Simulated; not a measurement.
## What is wrong with this input? (RbBiS2)

The input below was meant for crystalline RbBiS2, with PBE, plane waves and PAW.

```yaml
crystal:
  lattice:
    - [2.0777462497, 1.1995873565, 7.7138507883]
    - [-2.0777462497, 1.1995873565, 7.7138507883]
    - [0.0, -2.3991747131, 7.7138507883]
  atoms:
    - { symbol: Rb, position: [0.5, 0.5, 0.5] }
    - { symbol: Bi, position: [0.0, 0.0, 0.0] }
    - { symbol: S, position: [0.73384964, 0.73384964, 0.73384964] }
    - { symbol: S, position: [0.26615036, 0.26615036, 0.26615036] }
basis:
  ecutwfc: 420
kpoints:
  mp_grid: { grid: [9, 9, 9] }
hamiltonian:
  xc: pbe
  hubbard: { sites: [{ species: S, l: f, u_eff: 4.0 }] }
scf:
  occupations: { method: gaussian, width: 0.02 }
output:
  forces: true
  stress: true
  eigenvalues: true
```

Output, shortened:

```text
Error: inconsistent input (hamiltonian.hubbard.sites[].l, hamiltonian.hubbard.sites[].shell): the file of S doesn't list 4f, and it can't be added: PBE doesn't bind the shell 4f of the free atom, whose level lies at +1.13 eV. Type an atom or ion with it (hamiltonian.pseudopotentials.projection_atoms), take another file or name another shell
```

Question: What is the cause?
A. A Hubbard U on a shell that the atom lacks
B. Plain mixing at a large step in a long cell
C. A cutoff far under the potentials' need
D. Lattice vectors converted from bohr twice
E. Starting moments far too small

Answer: A. The term needs an orbital to project on. The cure is the entry removed.

Fix:

```diff
 hamiltonian:
-  hubbard: { sites: [{ species: S, l: f, u_eff: 4.0 }] }
```

Result of the mended run: a largest force of 0.092 eV/Å, a gap on the mesh of 1.39 eV.